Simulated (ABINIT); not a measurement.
Here is an ABINIT 10.8.3 (patched build) calculation.

The input run.abi:

```
# Pseudopotentials
pp_dirpath "./"
pseudos "Sb.GGA_PBE-JTH.xml, Fe.GGA_PBE-JTH.xml"

# Structure
acell 3*1.0
rprim
     7.6722880660     0.0000000000     0.0000000000
    -3.8361440330     6.6443963704     0.0000000000
     0.0000000000     0.0000000000     9.6942950193
ntypat 2
znucl 51 26
natom 4
typat 1 1 2 2
xred
     0.6666666667     0.3333333333     0.7500000000
     0.3333333333     0.6666666667     0.2500000000
     0.0000000000     0.0000000000     0.5000000000
     0.0000000000     0.0000000000     0.0000000000

# Plane-wave basis
ecut 17.0
pawecutdg 34.0

# k points
kptopt 1
ngkpt 3 3 2
nshiftk 1
shiftk 0.0 0.0 0.0

# Exchange and correlation
ixc 11

# Bands and occupations
nband 39
occopt 3
tsmear 0.00183747

# Spin
nsppol 2
spinat
     0.0000000000     0.0000000000     0.0000000000
     0.0000000000     0.0000000000     0.0000000000
     0.0000000000     0.0000000000     3.0000000000
     0.0000000000     0.0000000000     3.0000000000

# SCF cycle
nstep 100
tolvrs 1.0e-9

# Output
iomode 3
prtwf 0
prteig 0
prtebands 0
enunit 2
prtden 1
prtvha 1
prtvclmb 1
prtpot 1
```

Potentials or basis: JTH PAW PBE v2.0.

The run is started by

```sh
$ abinit run.abi > log 2>&1
```

Predict the site moments.

Sb -0.08; Fe +1.30 μB.

Estimate the band gap on the k mesh.

none (metal or under the smearing width).

Predict the net moment.

2.29 μB per cell.

Caveat: the k mesh is coarse (spacing up to 0.61 Å⁻¹), so the values aren't converged. Spin-orbit coupling is left out, which matters for the levels of Sb.

Run time: the PBE single point behind this (4 atoms in its input) took 60 s of wall time on one thread of Arm Neoverse V1. The host was shared with other jobs.
